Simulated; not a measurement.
## Ionic part of the dielectric constant of GaAs at 22 GPa, mode by mode

Level of theory: DFT PBEsol, scalar-relativistic, plane waves, PAW. Cutoff 420 eV, 12×12×12 k-points (Γ-centred), fixed occupations. No spin polarisation. Phonons by linear response, acoustic sum rule imposed.

Symmetry: F-43m, No. 216, cubic system. Conventional cell: a = 5.293 Å, b = 5.293 Å, c = 5.293 Å, α = 90.00°, β = 90.00°, γ = 90.00°. Ga (site symmetry -43m) is surrounded by 4 As at 2.29 Å. As (site symmetry -43m) is surrounded by 4 Ga at 2.29 Å.

The real crystal has changed phase below this pressure. The run warned that the force constants aren't converged on this k mesh, so the frequencies and all that is formed from them are rough. The bands were filled as in an insulator; under compression the gap may have closed between mesh points.

The primitive cell has V = 37.07 Å³ and ε∞,yy = 11.194. Each polar mode adds Δε = (4.92064×10⁷/V)·S/ν² along y, with S its oscillator strength in e²/amu, ν in cm⁻¹ and V in Å³.

Question: From these modes, find each Δε and ε0,yy.
| ν (cm⁻¹) | S_yy (e²/amu) |
| --- | --- |
| 333.2 | 0.08605 |

Answer:
| ν (cm⁻¹) | Δε |
| --- | --- |
| 333.2 | 1.03 |

The sum is 1.029, so ε0,yy = 12.22; the run's tensor has 12.22.

Question: Where do the longitudinal modes lie for a wave vector along y?

Answer: At 348 cm⁻¹. The Lyddane–Sachs–Teller product Π(ν_LO/ν_TO)² = 1.09 matches ε0/ε∞ = 1.09.

Cost: 1 run of about 3.3 core-minutes, on Arm Neoverse V1 (shared hosts).

The static dielectric response of compressed GaAs is mainly electronic: the lattice adds only 1.03 to an ε∞ of 11.194. This is what a largely covalent, weakly polar semiconductor should show. Ga and As differ little in electronegativity, so moving one sublattice against the other produces a modest dipole, while the stiff tetrahedral bonds keep the displacement in a static field small. The same weak polarity, with strong electronic screening of the macroscopic field, explains why the longitudinal mode lies only slightly above the transverse one. Cubic symmetry makes the response the same along every axis.

The electronic part is probably somewhat too large, since semilocal functionals tend to underestimate the gap and so overestimate the polarisability; this would also make the longitudinal–transverse splitting too small. With a single polar branch, the Lyddane–Sachs–Teller agreement follows from the same oscillator strength and screening, so it confirms internal consistency, not the accuracy of the frequency. A single volume cannot show how compression changes the bond polarity.
